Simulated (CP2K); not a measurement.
SnS2 (Berndtite-2T):

```
Sn S
1.0
     3.63900    0.00000    0.00000
    -1.81950    3.15147    0.00000
     0.00000    0.00000    5.86800
Sn S
1 2
Direct
  0.00000 0.00000 0.00000
  0.66667 0.33333 0.75000
  0.33333 0.66667 0.25000
```

| Property | Result |
| --- | --- |
| Program | CP2K 2026.2 |
| Task | single point |
| Functional | PBE |
| Potentials or basis | POTENTIAL_UZH Sn GTH-PBE-q4, S GTH-PBE-q6; TZVP-MOLOPT-PBE-GTH basis |
| Density cutoff | 6123 eV |
| k mesh | 8 × 8 × 5 |
| Occupations | fermi-dirac, width 0.05 eV |
| Spin | no spin polarisation |

On this cell: pressure 5.8 GPa; largest force 0.523 eV/Å; band gap on the k mesh 1.38 eV, indirect (least direct gap 1.87 eV).

The same run follows on a disturbed copy (atoms moved at random, drawn with an rms of 0.05 Å):

```
CELL_PARAMETERS angstrom
3.63900 0.00000 0.00000
-1.81950 3.15147 0.00000
0.00000 0.00000 5.86800
ATOMIC_POSITIONS crystal
Sn 0.99016 0.98852 0.00451
S 0.66031 0.33255 0.74897
S 0.33613 0.66775 0.24460
```

Q: What does the disturbed cell give?

A: The energy moves by +14.1 meV/atom; pressure 6.5 GPa; largest force 1.162 eV/Å; band gap on the k mesh 1.36 eV, indirect (least direct gap 1.86 eV).

Forces on the atoms (eV/Å):
```
Sn   0.095  0.283 -0.877
S    0.049 -0.110 -0.263
S   -0.144 -0.174  1.140
```

Stress tensor (GPa, compression positive):
```
 6.87  0.13 -0.58
 0.13  6.64 -0.18
-0.58 -0.18  6.10
```

Caveats: spin-orbit coupling is left out, which moves the levels of the heavy elements; an odd mesh through Γ misses points on the zone boundary, where band edges often lie; the basis of atomic orbitals isn't converged, which shifts pressures, moduli and gaps; this functional lacks dispersion, which binds the layers, so the pressure and a relaxed spacing across them are unreliable (some runs).

Of two timed runs behind this (PBE single point; inputs of 3 atoms), the shorter needed 13 s of wall time and the longer 21 s, on one thread of Arm Neoverse V2. Launch command: `OMP_NUM_THREADS=1 cp2k.psmp -i sns2_scf.inp -o sns2_scf.out`. The hosts were shared with other jobs, which can slow a run.
